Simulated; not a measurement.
# Al: the effect of functional

Al:

```xyz
4
Lattice="2.8271 0.0000 0.0000 -1.4135 2.4483 0.0000 0.0000 0.0000 9.1860" Properties=species:S:1:pos:R:3 pbc="T T T"
Al    1.4135    0.8161    6.8895
Al    0.0000    0.0000    4.5930
Al    0.0000    1.6322    2.2965
Al    0.0000    0.0000    0.0000
```

This isn't the form of Al at room conditions, which is fcc.

Alike in all runs:

```yaml
Program: an electronic-structure code
Task: band structure
Potentials_or_basis: all-electron LAPW, scalar-relativistic
Basis_error_allowed: 0.002 eV/atom
k_mesh: 11 × 11 × 3
Occupations: fermi-dirac, width 0.05 eV
Spin: no spin polarisation
```

One run gave: pressure 2.0 GPa. Which functional did it use?
A. LDA
B. PBEsol
C. r2SCAN

B.

```tsv
functional	cutoff	pressure (GPa)
PBEsol	122 eV (chosen from the basis error)	2.0
LDA	123 eV (chosen from the basis error)	0.0
r2SCAN	122 eV (chosen from the basis error)	0.6
```

Wall times with 4 atoms in the input: PBEsol band structure, 6.1 s; r2SCAN band structure, 11 s; LDA band structure, 11 s. They ran on 2 threads of AMD EPYC 7R43 (Zen 3). Each time covers all that its run computed. The hosts were shared, so the times are rough. The program was a development build.
